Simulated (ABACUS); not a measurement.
# Cu (Fm-3m) in ABACUS: further runs

The runs below take Cu through single point, relaxation of cell and atoms, with SCAN.

Program: ABACUS 3.10.1. These are calculated values, not measurements. Logs are shortened: lines on timing, memory, paths and dates and some standing lists are left out, and cuts for length are marked.

## 1. The structure

Symmetry: Fm-3m, No. 225, cubic system. Conventional cell: a = 3.615 Å, b = 3.615 Å, c = 3.615 Å, α = 90.00°, β = 90.00°, γ = 90.00°. Around Cu (site symmetry m-3m) lie 12 Cu at 2.56 Å.

## 2. Single point, SCAN

File INPUT:

```
INPUT_PARAMETERS
suffix              Cu
calculation         scf
basis_type          pw
pseudo_dir          ./
symmetry            1
dft_functional      scan
ecutwfc             106
pseudo_rcut         10
nspin               1
nbands              20
ks_solver           dav
smearing_method     fd
smearing_sigma      0.00367493
scf_thr             1e-08
scf_nmax            100
mixing_type         broyden
mixing_beta         0.7
cal_force           1
cal_stress          1
mixing_tau          1
out_chg             1
kpar                4
```

File STRU:

```
ATOMIC_SPECIES
Cu 63.5460 Cu_ONCV_PBE-1.2.upf

LATTICE_CONSTANT
1.8897261246

LATTICE_VECTORS
0.0000000000 1.8075000000 1.8075000000
1.8075000000 0.0000000000 1.8075000000
1.8075000000 1.8075000000 0.0000000000

ATOMIC_POSITIONS
Direct

Cu
0.0
1
0.0000000000 0.0000000000 0.0000000000 1 1 1
```

File KPT:

```
K_POINTS
0
Gamma
8 8 8 0 0 0
```

Potentials or basis: SG15 ONCV 1.2 PBE, plane waves.

On the command line:

```
$ OMP_NUM_THREADS=1 mpirun -np 4 abacus > log
```

running log:

```text
ABACUS v3.10.1

               Atomic-orbital Based Ab-initio Computation at UStc

 ------------------------------------------------------------------------------------

 READING GENERAL INFORMATION
                           global_out_dir = OUT.Cu/
                           global_in_card = INPUT
                               pseudo_dir = ./
                              orbital_dir =
                                    DSIZE = 4
                                    GSIZE = 1

 READING UNITCELL INFORMATION
                                    ntype = 1
                  lattice constant (Bohr) = 1.88973
              lattice constant (Angstrom) = 1

 READING ATOM TYPE 1
                               atom label = Cu
                      L=0, number of zeta = 1
                      L=1, number of zeta = 1
                      L=2, number of zeta = 1
             number of atom for this type = 1

                        TOTAL ATOM NUMBER = 1
DIRECT COORDINATES
    atom                   x                   y                   z     mag                  vx                  vy                  vz
taud_Cu1            0.0000000000        0.0000000000        0.0000000000  0.0000        0.0000000000        0.0000000000        0.0000000000

                          Volume (Bohr^3) = 79.7006
                             Volume (A^3) = 11.8104

 Lattice vectors: (Cartesian coordinate: in unit of a_0)
                   +0             +1.8075             +1.8075
              +1.8075                  +0             +1.8075
              +1.8075             +1.8075                  +0
 Reciprocal vectors: (Cartesian coordinate: in unit of 2 pi/a_0)
            -0.276625           +0.276625           +0.276625
            +0.276625           -0.276625           +0.276625
            +0.276625           +0.276625           -0.276625
 The esolver type has been set to : ksdft_pw

                PAO radial cut off (Bohr) = 10

 Read in pseudopotential file is Cu_ONCV_PBE-1.2.upf
                     pseudopotential type = NC
          exchange-correlation functional = PBE
                 nonlocal core correction = 0
                        valence electrons = 19
                                     lmax = 2
                           number of zeta = 0
                     number of projectors = 6
                           L of projector = 0
                           L of projector = 0
                           L of projector = 1
                           L of projector = 1
                           L of projector = 2
                           L of projector = 2
 XC functional updated to : scan
          exchange-correlation functional = SCAN
     initial pseudo atomic orbital number = 0

 SETUP THE ELECTRONS NUMBER
            electron number of element Cu = 19
      total electron number of element Cu = 19
            AUTOSET number of electrons:  = 19
                           occupied bands = 10
                                   NBANDS = 20
                                   NLOCAL = 9

%%%%%%%%%%%%%%%%%%%%%%%%%%%%%%%%%%%%%%%%%%%%%%%%%%%%%%%%%%%%%%%%%%%%%%%%%%%%%%%%%%%%%%%%%%%%%%%%%%%%%%%%%%
 Warning: the number of valence electrons in pseudopotential > 11 for Cu: [Ar] 3d10 4s1
 Pseudopotentials with additional electrons can yield (more) accurate outcomes, but may be less efficient.
 If you're confident that your chosen pseudopotential is appropriate, you can safely ignore this warning.
%%%%%%%%%%%%%%%%%%%%%%%%%%%%%%%%%%%%%%%%%%%%%%%%%%%%%%%%%%%%%%%%%%%%%%%%%%%%%%%%%%%%%%%%%%%%%%%%%%%%%%%%%%

 SETUP THE PLANE WAVE BASIS
 energy cutoff for charge/potential (unit:Ry) = 424
            fft grid for charge/potential = [ 32, 32, 32 ]
                        fft grid division = [ 1, 1, 1 ]
        big fft grid for charge/potential = [ 32, 32, 32 ]
                                     nbxx = 32768
                                     nrxx = 32768

 SETUP PLANE WAVES FOR CHARGE/POTENTIAL
                    number of plane waves = 11791
                         number of sticks = 673

 PARALLEL PW FOR CHARGE/POTENTIAL
     PROC   COLUMNS(POT)             PW
        1            673          11791
 --------------- sum -------------------
        1            673          11791
                            number of |g| = 169
                                  max |g| = 38.2607
                                  min |g| = 0

----------- Double Check Mixing Parameters Begin ------------
mixing_type: broyden
mixing_beta: 0.7
mixing_gg0: 1
mixing_gg0_min: 0.1
mixing_ndim: 8
----------- Double Check Mixing Parameters End ------------

 LATTICE VECTORS: (CARTESIAN COORDINATE: IN UNIT OF A0)
                   +0             +1.8075             +1.8075
              +1.8075                  +0             +1.8075
              +1.8075             +1.8075                  +0
                       right hand lattice = 1
                                   NORM_A = 2.55619
                                   NORM_B = 2.55619
                                   NORM_C = 2.55619
                           ALPHA (DEGREE) = 60
                           BETA  (DEGREE) = 60
                           GAMMA (DEGREE) = 60

 The lattice vectors have been changed (STRU_SIMPLE.cif)

(for optimal symmetric configuration:)
                             BRAVAIS TYPE = 3
                     BRAVAIS LATTICE NAME = 03. Cubic F (face-centered)
                                    ibrav = 3
                                    IBRAV = 3
                                  BRAVAIS = FACE CENTERED CUBIC
                       LATTICE CONSTANT A = 3.615
Original cell was already a primitive cell.
                        ROTATION MATRICES = 48
              PURE POINT GROUP OPERATIONS = 48
                   SPACE GROUP OPERATIONS = 48
                              POINT GROUP = O_h
               POINT GROUP IN SPACE GROUP = O_h

 SETUP K-POINTS
                                    nspin = 1
                   Input type of k points = Monkhorst-Pack(Gamma)
                                   nkstot = 512
                       right hand lattice = 1
(for reciprocal lattice: )
                             BRAVAIS TYPE = 2
                     BRAVAIS LATTICE NAME = 02. Cubic I (body-centered)
                                    ibrav = 2
                       right hand lattice = 1
(for k-lattice: )
                             BRAVAIS TYPE = 2
                     BRAVAIS LATTICE NAME = 02. Cubic I (body-centered)
                                    ibrav = 2
                       right hand lattice = 1
                        ROTATION MATRICES = 48
                               nkstot_ibz = 29
K-POINTS REDUCTION ACCORDING TO SYMMETRY
     IBZ    DIRECT_X    DIRECT_Y    DIRECT_Z  WEIGHT  ibz2bz
       1  0.00000000  0.00000000  0.00000000  0.0020       0
       2  0.12500000  0.12500000  0.12500000  0.0156       1
       3  0.25000000  0.25000000  0.25000000  0.0156       2
       4  0.37500000  0.37500000  0.37500000  0.0156       3
       5  0.50000000  0.50000000  0.50000000  0.0078       4
       6  0.12500000  0.12500000  0.00000000  0.0117       9
[... 21 lines left out ...]
      28 -0.12500000  0.50000000  0.37500000  0.0234     101
      29  0.50000000  0.25000000 -0.25000000  0.0117     166

                               nkstot now = 29
[... K-POINTS DIRECT COORDINATES: 29 rows ...]

           k-point number in this process = 8
       minimum distributed K point number = 7
[... stars of the k points ...]

[... K-POINTS CARTESIAN COORDINATES: 8 rows ...]

[... K-POINTS DIRECT COORDINATES: 8 rows ...]

 SETUP PLANE WAVES FOR WAVE FUNCTIONS
     energy cutoff for wavefunc (unit:Ry) = 106
              fft grid for wave functions = [ 32, 32, 32 ]
                    number of plane waves = 1837
                         number of sticks = 199

 PARALLEL PW FOR WAVE FUNCTIONS
     PROC   COLUMNS(POT)             PW
        1            199           1837
 --------------- sum -------------------
        1            199           1837

 SETUP NONLOCAL PSEUDOPOTENTIALS IN PLANE WAVE BASIS
 Cu non-local projectors:
 projector 1 L=0
 projector 2 L=0
 projector 3 L=1
 projector 4 L=1
 projector 5 L=2
 projector 6 L=2
      TOTAL NUMBER OF NONLOCAL PROJECTORS = 18

 Init Non-Local PseudoPotential table :
 Init Non-Local-Pseudopotential done.

                                     npwx = 1476

 -------------------------------------------
 SELF-CONSISTENT
 -------------------------------------------
                                 init_chg = atomic

 PW ALGORITHM --------------- ION=   1  ELEC=   1--------------------------------
 Notice: Threshold on eigenvalues was too large.
 hsover_error=0.19 > DRHO=0.0119501
 Origin diag ethr = 0.01
 New diag ethr = 6.28953e-05

 Density error is 0.0114716049946
                          Error Threshold = 6.28952666088e-05
----------------------------------------------------------
     Energy           Rydberg                 eV
----------------------------------------------------------
 E_KohnSham     -365.0628511962      -4966.9349043939
 E_Harris       -363.8110832337      -4949.9037275309
 E_Fermi        1.2353595131         16.8079284562
----------------------------------------------------------
[... 75 lines left out ...]
 Density error is 1.30208857977e-09
                          Error Threshold = 3.11520376746e-09
----------------------------------------------------------
     Energy           Rydberg                 eV
----------------------------------------------------------
 E_KohnSham     -365.1463050791      -4968.0703527226
 E_KS(sigma->0) -365.1461377504      -4968.0680760985
 E_Harris       -365.1468276835      -4968.0774631203
 E_band         -27.5498643111       -374.8351337576
 E_one_elec     -196.6505371492      -2675.5678199896
 E_Hartree      108.6721864673       1478.5609500735
 E_xc           -34.8827418841       -474.6040514871
 E_Ewald        -242.2848778557      -3296.4548780713
 E_entropy(-TS) -0.0003346574        -0.0045532481
 E_descf        0.0000000000         0.0000000000
 E_exx          0.0000000000         0.0000000000
 E_Fermi        1.2664015301         17.2302767646
----------------------------------------------------------

 charge density convergence is achieved
 final etot is -4968.0703527 eV
 EFERMI = 17.230276765 eV

 STATE ENERGY(eV) AND OCCUPATIONS    NSPIN == 1
 1/8 kpoint (Cartesian) = 0.0000 0.0000 0.0000 (1459 pws)
       1       -98.9719     0.00390625
       2       -55.3395     0.00390625
       3       -55.3395     0.00390625
       4       -55.3395     0.00390625
       5        7.66244     0.00390625
       6        14.1317     0.00390625
[... 12 lines left out ...]
      19        55.4522        0.00000
      20        55.4522        0.00000
[... 93 lines left out ...]
       4       -55.3455      0.0234375
       5        8.44017      0.0234375
       6        13.9083      0.0234375
[... 12 lines left out ...]
      19        54.3927        0.00000
      20        56.8802        0.00000

[... levels at 2 further k points ...]

------------------------------------------------------------------------------------------
 TOTAL-FORCE (eV/Angstrom)
------------------------------------------------------------------------------------------
                       Cu1         0.0000000000         0.0000000000         0.0000000000
------------------------------------------------------------------------------------------

----------------------------------------------------------------
 TOTAL-STRESS (KBAR)
----------------------------------------------------------------
       -39.5881684903        -0.0000000000         0.0000000000
        -0.0000000000       -39.5881684903         0.0000000000
        -0.0000000000         0.0000000000       -39.5881684903
----------------------------------------------------------------
 TOTAL-PRESSURE: -39.588168 KBAR

 --------------------------------------------
 !FINAL_ETOT_IS -4968.0703527225559810 eV
 --------------------------------------------
```

Wall time 8.9 s (4 MPI ranks of Intel Xeon Platinum 8488C (Sapphire Rapids), shared host); peak memory 0.24 GiB.

What came out:

```yaml
Free_energy: -4968.0704 eV
Pressure: -4.0 GPa
Band_gap_on_the_k_mesh: none (metal or under the smearing width)
```

Levels at points of the mesh, in eV from the Fermi level:
```tsv
k point	band 7	band 8	band 9	band 10	band 11	band 12	band 13	band 14
(0.00, 0.00, 0.00)	-3.10	-3.10	-2.26	-2.26	23.63	26.65	26.65	26.65
(0.50, 0.50, 0.50)	-3.13	-1.68	-1.68	-0.95	4.08	22.14	23.36	23.36
(0.50, 0.50, 0.00)	-1.70	-1.54	-1.54	1.67	7.57	13.93	13.93	18.22
```

Caveat: the k mesh is coarse (spacing up to 0.38 Å⁻¹), so the values aren't converged; the potentials were made for another functional, which shifts forces and pressure.

(Continued in part 2 of 2.)
